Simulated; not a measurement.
## Density of states of SrAlGeH

```cif
data_structure
_symmetry_space_group_name_H-M 'P3m1'
_symmetry_Int_Tables_number 156
_cell_length_a 4.2658
_cell_length_b 4.2658
_cell_length_c 4.9673
_cell_angle_alpha 90.000
_cell_angle_beta 90.000
_cell_angle_gamma 120.000
_cell_volume 78.28
loop_
_atom_site_label
_atom_site_type_symbol
_atom_site_symmetry_multiplicity
_atom_site_Wyckoff_symbol
_atom_site_fract_x
_atom_site_fract_y
_atom_site_fract_z
_atom_site_occupancy
Sr1 Sr 1 b 0.33333 0.66667 0.00460 1
Al1 Al 1 a 0.00000 0.00000 0.45805 1
Ge1 Ge 1 c 0.66667 0.33333 0.56130 1
H1 H 1 a 0.00000 0.00000 0.10525 1
```

The runs use the primitive cell with vectors (4.266, 0.000, 0.000), (-2.133, 3.694, 0.000), (0.000, 0.000, 4.967) Å, to which the k mesh refers.

Structure from Materials Project entry mp-980057 (possibly hypothetical), not relaxed further.

The calculation used DFT, r2SCAN, all-electron LAPW, scalar-relativistic.

Sampling and basis: a Γ-centred 7×7×6 k mesh, Fermi–Dirac smearing of 0.02 eV, basis error target 1 meV/atom, no spin polarisation.

States per eV and cell, averaged over 0.4 eV, from -9.7 to 3.7 eV, with energies (bin centres) from the valence-band top; empty bins are left out. The partial columns, the largest 4 alone, are projections on Löwdin-orthogonalised atomic shells (those that the program's projection atoms carry: the occupied ones and, for some elements, an empty d or f shell; other empty shells have no column), summed over atoms of an element. Weights on diffuse s and p shells depend on that basis and aren't pure angular character.

```csv
E (eV),total,Ge 4p,Al 3p,Ge 4s,H 1s
-9.6,0.67,0.02,0.06,0.30,0.02
-9.2,0.92,0.04,0.13,0.44,0.03
-8.8,1.16,0.04,0.23,0.60,0.03
-8.4,1.84,0.05,0.46,1.07,0.03
-8.0,0.24,0.00,0.07,0.15,0.00
-6.4,0.77,0.16,0.06,0.04,0.24
-6.0,2.01,0.33,0.27,0.16,0.68
-5.6,1.68,0.15,0.34,0.19,0.69
-5.2,0.49,0.03,0.09,0.08,0.24
-4.8,0.05,0.00,0.01,0.01,0.03
-4.0,0.68,0.22,0.20,0.01,0.16
-3.6,1.31,0.47,0.39,0.02,0.26
-3.2,1.43,0.56,0.42,0.03,0.26
-2.8,1.07,0.48,0.33,0.02,0.11
-2.4,1.18,0.58,0.41,0.02,0.06
-2.0,1.48,0.78,0.53,0.03,0.02
-1.6,1.42,0.79,0.50,0.02,0.02
-1.2,2.28,1.57,0.33,0.03,0.09
-0.8,3.54,2.47,0.35,0.03,0.28
-0.4,0.61,0.39,0.08,0.00,0.08
0.0,0.01,0.01,0.00,0.00,0.00
1.2,0.17,0.01,0.07,0.02,0.00
1.6,0.70,0.06,0.27,0.06,0.03
2.0,1.51,0.14,0.51,0.13,0.06
2.4,1.93,0.22,0.59,0.17,0.05
2.8,2.28,0.22,0.51,0.14,0.06
3.2,2.02,0.17,0.42,0.10,0.06
3.6,3.30,0.29,0.59,0.11,0.13
```

Task: Which of the resolved shells contributes most in the top eV of the valence band?

Result: Ge 4p, with 69 % of all states there; Al 3p follows with 10 %.

Cost: the run behind this (4 atoms in its input) took 69 s (wall time) on one thread (processor not recorded). The program was a development build.
